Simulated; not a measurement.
# LiHg: the effect of strain

Crystal: LiHg.

```
CELL_PARAMETERS angstrom
3.28700 0.00000 0.00000
0.00000 3.28700 0.00000
0.00000 0.00000 3.15552
ATOMIC_POSITIONS crystal
Hg 0.50000 0.50000 0.50000
Li 0.00000 0.00000 0.00000
```

The cell isn't the ideal one: strained by -4 %.

Alike in all runs:

* Program: an electronic-structure code
* Task: relaxation of the atoms
* Functional: PBE
* Potentials or basis: built-in PAW
* Cutoff: 420 eV (not typed: the program's choice for these potentials)
* k mesh: 8 × 8 × 8
* Occupations: fermi-dirac, width 0.05 eV
* Spin: no spin polarisation

Each run relaxes the cell or the atoms first.

```csv
strain,pressure (GPa)
-0.04,?
-0.02,2.8
-0.01,2.4
```

**Question.** What does the run with strain -0.04 give?

**Answer.** Pressure 3.8 GPa.

Caveats: the relaxation stopped at its first step, so nothing moved; the thresholds are loose for stress.

Time and hardware: 3 timed runs behind this (PBE relaxation; inputs of 2 atoms) took 1.4 s of wall time each, on 2 threads of Arm Neoverse V2. The hosts were shared with other jobs. The program was a development build.
